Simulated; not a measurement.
# Charge transition levels of the Li on the Mg site in MgO, term by term

The calculation used DFT PBE, scalar-relativistic, plane waves, PAW. (420 eV cutoff, 2×2×2 k-mesh, shifted by half a step, Gaussian smearing of 0.01 eV, collinear spin in charge 0 alone)

Host crystal, relaxed:

```
Mg O
1.0
     0.00000    2.12679    2.12679
     2.12679    0.00000    2.12679
     2.12679    2.12679    0.00000
Mg O
1 1
Direct
  0.00000 0.00000 0.00000
  0.50000 0.50000 0.50000
```

The Li on the Mg site was set at (0.000, 0.000, 0.000) of the host cell, in a supercell of 32 sites (308 Å³), relaxed at fixed cell in each charge q, from a start with the atoms near it displaced at random. The host's Kohn–Sham gap is 4.46 eV and its static dielectric constant 11.2 (mean). For each charge: the supercell's free energy over the neutral one with q electrons exchanged at the valence band top, F(q) − F(0) + qE_v; the image-charge term; and the term that aligns the potential far from the defect with the host's.

| q | F(q) − F(0) + qE_v (eV) | image charge (eV) | alignment (eV) |
| --- | --- | --- | --- |
| 0 | 0.000 | 0.000 | 0.000 |
| -1 | -0.509 | 0.275 | 0.270 |

Q: Add the terms and find the levels between neighbouring charges, ε(q/q′) = [A(q′) − A(q)]/(q − q′), with and without the two corrections.

A: A(q): 0.000 eV for 0, 0.037 eV for -1.
```
 level corrected (eV over E_v) uncorrected (eV)
(0/-1)                     0.04             -0.51
```

As a check, a point charge in a simple cubic cell of this volume has q²αe²/(2εL) = 0.270 q² eV (e² = 14.40 eV Å, α = 2.837, L = 6.75 Å); the shape of the real cell can change it somewhat. The term grows as q², so it pushes donor levels down and acceptor levels up. The program doubts the alignment for q = -1, so levels beside it are uncertain by about that term.

Q: Which of these charges is lowest with the Fermi level at the valence band top, at mid-gap and at the conduction band bottom?

A: The line A(q) + qE_F that lies lowest gives the charge: 0 at E_F = 0.00 eV, -1 at E_F = 2.23 eV, -1 at E_F = 4.46 eV. In charge 0 the cell has partly filled levels, from a carrier spread over the host's bands, a defect level that the small cell broadens into a band, or a degenerate defect level, so the levels beside it are doubtful. Without the alignment that the program doubts, the level (0/-1) would lie at -0.23 eV, outside the gap, so these runs don't decide whether the defect changes charge there. Charges beyond those computed could lie lower near the band edges.

Q: The neutral defect forms at 3.38 eV with atoms taken from and returned to the elements. What are the formation energies at those three Fermi levels, and what share of sites would hold the defect at 1200 K with E_F at mid-gap, if the host still stood at that temperature?

A: E_f = E_f(0) + A(q) + qE_F = 3.38, 1.19, -1.04 eV. In the dilute limit the share is exp(−E_f/k_BT) = exp(−1.189/0.1034) = 1.0×10⁻⁵, leaving out degeneracy and vibrational entropy. A negative value marks a Fermi level that can't be reached at these chemical potentials: the defect would form first and pull it back. Both elements stand at their elemental potentials, a limit that the host or competing compounds often put out of reach. The small cell and the narrow Kohn–Sham gap leave errors of tenths of an eV or more, which change the share by orders of magnitude.

Cost: 3 runs of about 19 core-minutes in all, on AMD EPYC (Zen 3) (shared hosts).